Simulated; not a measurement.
A relaxation computed with an electronic-structure code, from input to last step.

```yaml
crystal:
  lattice:
    - [1.0e-10, -5.6136513309, 6.3904533237]
    - [1.0e-10, -5.6136513309, -6.3904533237]
    - [6.4820862141, 5.613651331, 0.0]
  atoms:
    - { symbol: Mo, position: [0.5, 0.5, 1.0] }
    - { symbol: Mo, position: [0.875, 0.375, 0.75] }
    - { symbol: Mo, position: [0.125, 0.125, 0.75] }
    - { symbol: Mo, position: [0.375, 0.875, 0.75] }
    - { symbol: Mo, position: [0.375, 0.375, 0.25] }
    - { symbol: Mo, position: [0.75, 0.25, 0.0] }
    - { symbol: Mo, position: [0.0, 0.0, 0.0] }
    - { symbol: Mo, position: [0.25, 0.75, 0.0] }
    - { symbol: Mo, position: [0.625, 0.625, 0.75] }
    - { symbol: Mo, position: [1.0, 0.5, 0.5] }
    - { symbol: Mo, position: [0.25, 0.25, 0.5] }
    - { symbol: Mo, position: [0.5, 1.0, 0.5] }
    - { symbol: Mo, position: [0.625, 0.125, 0.25] }
    - { symbol: Mo, position: [0.875, 0.875, 0.25] }
    - { symbol: Mo, position: [0.125, 0.625, 0.25] }
    - { symbol: Mo, position: [0.75, 0.75, 0.5] }
    - { symbol: "N", position: [0.8333333333, 0.5833333333, 0.25] }
    - { symbol: P, position: [0.2083333333, 0.4583333333, 1.0] }
    - { symbol: P, position: [0.4583333333, 0.2083333333, 1.0] }
    - { symbol: P, position: [0.7083333333, 0.9583333333, 1.0] }
    - { symbol: P, position: [0.7083333333, 0.4583333333, 0.5] }
    - { symbol: P, position: [0.0833333333, 0.3333333333, 0.25] }
    - { symbol: P, position: [0.3333333333, 0.0833333333, 0.25] }
    - { symbol: P, position: [0.5833333333, 0.8333333333, 0.25] }
    - { symbol: P, position: [0.9583333333, 0.7083333333, 0.0] }
    - { symbol: P, position: [0.3333333333, 0.5833333333, 0.75] }
    - { symbol: P, position: [0.5833333333, 0.3333333333, 0.75] }
    - { symbol: P, position: [0.8333333333, 0.0833333333, 0.75] }
    - { symbol: P, position: [0.9583333333, 0.2083333333, 0.5] }
    - { symbol: P, position: [0.2083333333, 0.9583333333, 0.5] }
    - { symbol: P, position: [0.4583333333, 0.7083333333, 0.5] }
    - { symbol: P, position: [0.0833333333, 0.8333333333, 0.75] }
basis:
  ecutwfc: 420
  xc_grid: 2
kpoints:
  mp_grid: { grid: [4, 4, 4], shift: [0.5, 0.5, 0.5] }
hamiltonian:
  xc: pbe
scf:
  occupations: { method: gaussian, width: 0.1 }
output:
  forces: true
  stress: false
  eigenvalues: true
  write_density: true
  write_potential: true
  elf: true
  volumetric_format: npy
relax:
  adjacent_minimum: "off"
  f_tol: 0.025
  max_steps: 45
```

```bash
dft run input.yaml --threads 4 --pin off --max-ram 10240MiB --backend cpu --events-out ev --progress --plain --runs-dir out
```

Method: DFT PBE, scalar-relativistic, plane waves, PAW.

The cell holds a point defect: N on a P site (d), neutral.

Of 5 frames 4 are shown, positions in Å and forces in eV/Å; the SCF threshold varies from step to step.

```xyz
32
Lattice="0.0000 -5.6137 6.3905 0.0000 -5.6137 -6.3905 6.4821 5.6137 0.0000" Properties=species:S:1:pos:R:3:forces:R:3 pbc="T T T" step=1 free_energy_over_end_meV_per_atom=12.69
Mo    6.4821    0.0000    0.0000    0.9639   -0.6023    0.7237
Mo    4.8616   -2.8068    3.1952    0.0126   -0.0009   -0.0202
Mo    4.8616    2.8068    0.0000   -0.0126   -0.0009    0.0202
Mo    4.8616   -2.8068   -3.1952   -0.0126   -0.0009   -0.0202
Mo    1.6205   -2.8068    0.0000    0.0000   -0.0887    0.0304
Mo    0.0000   -5.6137    3.1952    0.9639   -0.6023   -0.7237
Mo    0.0000    0.0000    0.0000   -0.0162    0.0055   -0.0073
Mo    0.0000   -5.6137   -3.1952   -0.0162    0.0055    0.0073
Mo    4.8616   -2.8068    0.0000    0.0126   -0.0009    0.0202
Mo    3.2410   -5.6137    3.1952   -0.9639   -0.6023   -0.7237
Mo    3.2410    0.0000    0.0000    0.0162    0.0055   -0.0073
Mo    3.2410   -5.6137   -3.1952    0.0162    0.0055    0.0073
Mo    1.6205   -2.8068    3.1952    0.0000   -0.0887   -0.0304
Mo    1.6205   -8.4205    0.0000    0.0000    1.0654    0.7458
Mo    1.6205   -2.8068   -3.1952    0.0000    1.0654   -0.7458
Mo    3.2410   -5.6137    0.0000   -0.9639   -0.6023    0.7237
N     1.6205   -6.5493    1.5976    0.0000    0.0061    0.0000
P     6.4821    1.8712   -1.5976    0.0515   -0.0545   -0.0016
P     6.4821    1.8712    1.5976    0.0482   -0.0195    0.0000
P     6.4821   -3.7424   -1.5976    0.0515   -0.0545    0.0016
P     3.2410   -3.7424    1.5976   -0.0482   -0.0195    0.0000
P     1.6205   -0.9356   -1.5976    0.0000    0.0165   -0.2840
P     1.6205   -0.9356    1.5976    0.0000    0.0683    0.0000
P     1.6205   -6.5493   -1.5976    0.0000    0.0165    0.2840
P     0.0000   -9.3561    1.5976    0.0301    0.0986    0.0000
P     4.8616   -0.9356   -1.5976    0.0000    0.2181    0.0000
P     4.8616   -0.9356    1.5976    0.0485   -0.0232    0.0000
P     4.8616   -0.9356    4.7928    0.0000    0.2181    0.0000
P     3.2410   -3.7424    4.7928   -0.0515   -0.0545    0.0016
P     3.2410   -3.7424   -4.7928   -0.0301    0.0986    0.0000
P     3.2410   -3.7424   -1.5976   -0.0515   -0.0545   -0.0016
P     4.8616   -0.9356   -4.7928   -0.0485   -0.0232    0.0000
32
Lattice="0.0000 -5.6137 6.3905 0.0000 -5.6137 -6.3905 6.4821 5.6137 0.0000" Properties=species:S:1:pos:R:3:forces:R:3 pbc="T T T" step=2 free_energy_over_end_meV_per_atom=2.48
Mo    6.5842   -0.0608    0.0469   -0.3288    0.1464   -0.1197
Mo    4.8567   -2.8090    3.2190    0.0289    0.0011   -0.4329
Mo    4.8664    2.8046   -0.0238   -0.0289    0.0011    0.4329
Mo    4.8664   -2.8090   -3.1714   -0.0289    0.0011   -0.4329
Mo    1.6205   -2.8194    0.0170    0.0000    0.0412   -0.2200
Mo    0.1021   -5.6745    3.1483   -0.3288    0.1464    0.1197
Mo   -0.0095    0.0092    0.0226    0.1552   -0.0269   -0.2824
Mo   -0.0095   -5.6044   -3.2179    0.1552   -0.0269    0.2824
Mo    4.8567   -2.8090   -0.0238    0.0289    0.0011    0.4329
Mo    3.1389   -5.6745    3.1483    0.3288    0.1464    0.1197
Mo    3.2505    0.0092    0.0226   -0.1552   -0.0269   -0.2824
Mo    3.2505   -5.6044   -3.2179   -0.1552   -0.0269    0.2824
Mo    1.6205   -2.8194    3.1782    0.0000    0.0412    0.2200
Mo    1.6205   -8.3078    0.0487    0.0000   -0.3057   -0.1553
Mo    1.6205   -2.6941   -3.2439    0.0000   -0.3057    0.1553
Mo    3.1389   -5.6745    0.0469    0.3288    0.1464   -0.1197
N     1.6205   -6.5511    1.5976    0.0000    0.0355    0.0000
P     6.5200    1.8510   -1.5991   -0.1825    0.1196   -0.0819
P     6.4799    1.8520    1.5976   -0.0210   -0.0178    0.0000
P     6.5200   -3.7626   -1.5962   -0.1825    0.1196    0.0819
P     3.2433   -3.7616    1.5976    0.0210   -0.0178    0.0000
P     1.6205   -0.9355   -1.5648    0.0000   -0.0198    0.1475
P     1.6205   -0.9327    1.5976    0.0000   -0.0161    0.0000
P     1.6205   -6.5492   -1.6304    0.0000   -0.0198   -0.1475
P    -0.0028   -9.3166    1.5976   -0.0275   -0.0060    0.0000
P     4.8616   -0.8907   -1.5976    0.0000   -0.2011    0.0000
P     4.8908   -0.9536    1.5976    0.0012    0.0190    0.0000
P     4.8616   -0.8907    4.7928    0.0000   -0.2011    0.0000
P     3.2032   -3.7626    4.7943    0.1825    0.1196    0.0819
P     3.2439   -3.7029   -4.7928    0.0275   -0.0060    0.0000
P     3.2032   -3.7626   -1.5991    0.1825    0.1196   -0.0819
P     4.8323   -0.9536   -4.7928   -0.0012    0.0190    0.0000
32
Lattice="0.0000 -5.6137 6.3905 0.0000 -5.6137 -6.3905 6.4821 5.6137 0.0000" Properties=species:S:1:pos:R:3:forces:R:3 pbc="T T T" step=3 free_energy_over_end_meV_per_atom=0.13
Mo    6.5594   -0.0488    0.0416   -0.0113    0.0225   -0.0220
Mo    4.8573   -2.8079    3.1890   -0.0077   -0.0204    0.1715
Mo    4.8659    2.8057    0.0063    0.0077   -0.0204   -0.1715
Mo    4.8659   -2.8079   -3.2015    0.0077   -0.0204    0.1715
Mo    1.6205   -2.8147   -0.0001    0.0000    0.0245    0.0670
Mo    0.0773   -5.6625    3.1536   -0.0113    0.0225    0.0220
Mo    0.0015    0.0044    0.0022   -0.0047    0.0025    0.0708
Mo    0.0015   -5.6093   -3.1974   -0.0047    0.0025   -0.0708
Mo    4.8573   -2.8079    0.0063   -0.0077   -0.0204   -0.1715
Mo    3.1638   -5.6625    3.1536    0.0113    0.0225    0.0220
Mo    3.2395    0.0044    0.0022    0.0047    0.0025    0.0708
Mo    3.2395   -5.6093   -3.1974    0.0047    0.0025   -0.0708
Mo    1.6205   -2.8147    3.1953    0.0000    0.0245   -0.0670
Mo    1.6205   -8.3305    0.0451    0.0000   -0.0357   -0.0558
Mo    1.6205   -2.7168   -3.2403    0.0000   -0.0357    0.0558
Mo    3.1638   -5.6625    0.0416    0.0113    0.0225   -0.0220
N     1.6205   -6.5458    1.5976    0.0000   -0.0250    0.0000
P     6.4974    1.8649   -1.6017   -0.0093   -0.0006   -0.0219
P     6.4903    1.8555    1.5976   -0.0090   -0.0377    0.0000
P     6.4974   -3.7488   -1.5936   -0.0093   -0.0006    0.0219
P     3.2328   -3.7582    1.5976    0.0090   -0.0377    0.0000
P     1.6205   -0.9375   -1.5823    0.0000    0.0029   -0.0097
P     1.6205   -0.9355    1.5976    0.0000   -0.0111    0.0000
P     1.6205   -6.5512   -1.6129    0.0000    0.0029    0.0097
P     0.0032   -9.3344    1.5976   -0.0022    0.0243    0.0000
P     4.8616   -0.9160   -1.5976    0.0000    0.0212    0.0000
P     4.8753   -0.9393    1.5976    0.0296    0.0106    0.0000
P     4.8616   -0.9160    4.7928    0.0000    0.0212    0.0000
P     3.2257   -3.7488    4.7969    0.0093   -0.0006    0.0219
P     3.2378   -3.7208   -4.7928    0.0022    0.0243    0.0000
P     3.2257   -3.7488   -1.6017    0.0093   -0.0006   -0.0219
P     4.8478   -0.9393   -4.7928   -0.0296    0.0106    0.0000
32
Lattice="0.0000 -5.6137 6.3905 0.0000 -5.6137 -6.3905 6.4821 5.6137 0.0000" Properties=species:S:1:pos:R:3:forces:R:3 pbc="T T T" step=5 free_energy_over_end_meV_per_atom=0.00
Mo    6.5588   -0.0476    0.0395    0.0036   -0.0046    0.0042
Mo    4.8570   -2.8082    3.1964    0.0001   -0.0098    0.0019
Mo    4.8662    2.8054   -0.0012   -0.0001   -0.0098   -0.0019
Mo    4.8662   -2.8082   -3.1940   -0.0001   -0.0098    0.0019
Mo    1.6205   -2.8150    0.0031    0.0000    0.0055    0.0051
Mo    0.0767   -5.6612    3.1557    0.0036   -0.0046   -0.0042
Mo    0.0003    0.0051    0.0064    0.0053   -0.0002   -0.0041
Mo    0.0003   -5.6085   -3.2016    0.0053   -0.0002    0.0041
Mo    4.8570   -2.8082   -0.0012    0.0001   -0.0098   -0.0019
Mo    3.1643   -5.6612    3.1557   -0.0036   -0.0046   -0.0042
Mo    3.2408    0.0051    0.0064   -0.0053   -0.0002   -0.0041
Mo    3.2408   -5.6085   -3.2016   -0.0053   -0.0002    0.0041
Mo    1.6205   -2.8150    3.1922    0.0000    0.0055   -0.0051
Mo    1.6205   -8.3328    0.0415    0.0000    0.0078    0.0112
Mo    1.6205   -2.7191   -3.2368    0.0000    0.0078   -0.0112
Mo    3.1643   -5.6612    0.0395   -0.0036   -0.0046    0.0042
N     1.6205   -6.5501    1.5976    0.0000    0.0079    0.0000
P     6.4990    1.8634   -1.6022   -0.0078    0.0052   -0.0142
P     6.4873    1.8545    1.5976    0.0053   -0.0149    0.0000
P     6.4990   -3.7503   -1.5930   -0.0078    0.0052    0.0142
P     3.2358   -3.7591    1.5976   -0.0053   -0.0149    0.0000
P     1.6205   -0.9369   -1.5798    0.0000    0.0001   -0.0038
P     1.6205   -0.9357    1.5976    0.0000   -0.0062    0.0000
P     1.6205   -6.5506   -1.6155    0.0000    0.0001    0.0038
P     0.0014   -9.3309    1.5976    0.0003    0.0043    0.0000
P     4.8616   -0.9125   -1.5976    0.0000    0.0061    0.0000
P     4.8783   -0.9417    1.5976    0.0086    0.0090    0.0000
P     4.8616   -0.9125    4.7928    0.0000    0.0061    0.0000
P     3.2241   -3.7503    4.7975    0.0078    0.0052    0.0142
P     3.2397   -3.7172   -4.7928   -0.0003    0.0043    0.0000
P     3.2241   -3.7503   -1.6022    0.0078    0.0052   -0.0142
P     4.8448   -0.9417   -4.7928   -0.0086    0.0090    0.0000
```

Time: 5.2 min on 4 threads of Arm Neoverse V1 (shared host), peak memory 2.3 GiB.